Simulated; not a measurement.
# LuSb: convergence with smearing width

Crystal: LuSb.

```xyz
2
Lattice="0.0000 3.0393 3.0393 3.0393 0.0000 3.0393 3.0393 3.0393 0.0000" Properties=species:S:1:pos:R:3 pbc="T T T"
Lu   -0.0300   -0.0733    0.0353
Sb    3.1197    2.9978    3.0255
```

The cell is a database's computed one.

The cell isn't the ideal one: atoms moved at random, drawn with an rms of 0.1 Å.

```yaml
Program: an electronic-structure code
Task: convergence study
Functional: PBE
Potentials_or_basis: all-electron LAPW, scalar-relativistic
Cutoff: 243 eV (chosen from the basis error)
Basis_error_allowed: 0.001 eV/atom
k_mesh: 5 × 5 × 5
Occupations: fermi-dirac, width 0.3 eV
Spin: no spin polarisation
```

These are the settings of the first run; the series varies smearing width, with any setting tied to it.

Hardware: 1 thread of Intel(R) Xeon(R) 6975P-C (Granite Rapids), with other jobs on the host.

Q: The values tried are 0.3 eV, 0.2 eV, 0.15 eV, 0.1 eV, 0.05 eV, 0.025 eV, 0.01 eV, loosest first. From which on does the energy stay within 1 meV/atom of the tightest run that finished?

A: From 0.15 eV on.

```tsv
smearing width	energy less the tightest run, at zero smearing (meV/atom)	pressure (GPa)	largest force (eV/Å)	SCF cycles	CPU time (s)	peak memory (GiB)
0.3 eV	8.73	0.87	0.660	11	25	0.43
0.2 eV	1.08	0.85	0.653	9	22	0.44
0.15 eV	-0.43	0.86	0.645	9	22	0.44
0.1 eV	-0.46	0.89	0.628	11	23	0.44
0.05 eV	-0.21	0.94	0.600	11	24	0.44
0.025 eV	-0.10	0.94	0.590	8	19	0.43
0.01 eV	0.00	0.94	0.588	8	19	0.44
```

Against the tightest run, the pressure stays within 0.1 GPa from 0.3 eV on; the largest force stays within 0.005 eV/Å from 0.025 eV on. Narrower smearing needs a denser k mesh, so at a fixed mesh the narrowest width isn't the most accurate. The tightest run that finished is the yardstick and may itself not be fully converged.

Caveat, for the tightest run too: the k mesh is thin for a metal, which can move the energy by tens of meV per atom. Spin-orbit coupling is left out, which matters for the levels of Lu, Sb.
